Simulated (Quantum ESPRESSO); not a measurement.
The system is TiAu.

```
Au Ti
1.0
     2.98648    0.00000    0.00000
    -1.49324    2.58636    0.00000
     0.00000    0.00000    4.55402
Au Ti
1 1
Direct
  0.33333 0.66667 0.50000
  0.00000 0.00000 0.00000
```

Measurements of this composition are mostly on another form, of space group No. 51.

- Program: Quantum ESPRESSO 7.5
- Task: phonons and electron-phonon coupling
- Functional: PBE
- Potentials or basis: GBRV 1.5 PBE
- Cutoff: 612 eV
- Density cutoff: 4898 eV
- k mesh: 8 × 8 × 5
- Occupations: methfessel-paxton, width 0.272 eV
- Spin: no spin polarisation
- Mixing beta: 0.5
- Most SCF iterations: 120
- SCF threshold: 4e-10 Ry
- q mesh: 2 × 2 × 1

The cell and the atoms were relaxed first, to 17.41 Å³/atom (a = 2.980 Å, b = 2.980 Å, c = 4.528 Å, α = 90.00°, β = 90.00°, γ = 120.00°), and the response was taken there.

Levels for the coupling come from a 24 × 24 × 15 mesh; ten broadenings of the double delta from 0.07 to 0.68 eV; Tc from the McMillan formula in the Allen-Dynes form.

Task: How strong is the electron-phonon coupling, and what superconducting temperature follows?

Result: Over broadenings from 0.27 to 0.54 eV, λ lies between 2.10 and 2.91 and ω_log near 108 K, which gives Tc from 16.1 to 19.0 K at μ* = 0.10 and from 15.1 to 18.0 K at μ* = 0.13.

Electron-phonon coupling by broadening of the double delta (levels on a 24 × 24 × 15 mesh):
| broadening (eV) | λ | N(E_F) (states/eV a spin and cell) | ω_log (K) | Tc, μ* 0.10 (K) | Tc, μ* 0.13 (K) |
| --- | --- | --- | --- | --- | --- |
| 0.07 | 4.34 | 1.921 | 108 | 22.2 | 21.3 |
| 0.14 | 3.92 | 1.828 | 107 | 21.3 | 20.4 |
| 0.20 | 3.38 | 1.661 | 107 | 20.1 | 19.2 |
| 0.27 | 2.91 | 1.516 | 107 | 19.0 | 18.0 |
| 0.34 | 2.59 | 1.409 | 107 | 18.0 | 17.0 |
| 0.41 | 2.37 | 1.336 | 108 | 17.3 | 16.3 |
| 0.48 | 2.22 | 1.288 | 108 | 16.6 | 15.6 |
| 0.54 | 2.10 | 1.257 | 108 | 16.1 | 15.1 |
| 0.61 | 1.99 | 1.235 | 109 | 15.6 | 14.6 |
| 0.68 | 1.91 | 1.218 | 109 | 15.1 | 14.1 |

Eliashberg function at a broadening of 0.27 eV:
```
cm⁻¹    α²F
   5  0.000
  16  0.001
  26  0.008
  36  0.033
  47  0.144
  57  2.793
  68  1.346
  78  1.671
  88  0.715
  99  0.297
 109  0.519
 120  0.266
 130  0.380
 140  0.956
 151  0.119
 161  0.000
 172  0.000
 182  0.000
 193  0.267
 203  0.009
```

Coupling and linewidth of each mode at the computed q points (broadening 0.27 eV):
| q | cm⁻¹ | λ of the modes | linewidths (GHz) |
| --- | --- | --- | --- |
| (0.00, -0.50, 0.00) | 49 59 60 128 153 188 | 6.82 0.14 0.06 0.04 0.18 0.16 | 285 9 4 11 74 100 |

The smallest broadenings aren't converged on these meshes, and μ* is assumed, not computed; spin fluctuations are left out.

Caveat: the mesh is thin for the phonons of a metal; λ from interpolated matrix elements is rough: modes that symmetry makes equal can differ by tens of percent; the q mesh is small, so phonon branches between its points and thermal values are rough.

The Quantum ESPRESSO run behind this (2 atoms in its input) needed 19 min (wall time) on one thread of Arm Neoverse V2. The host was shared with other jobs, which can slow a run.
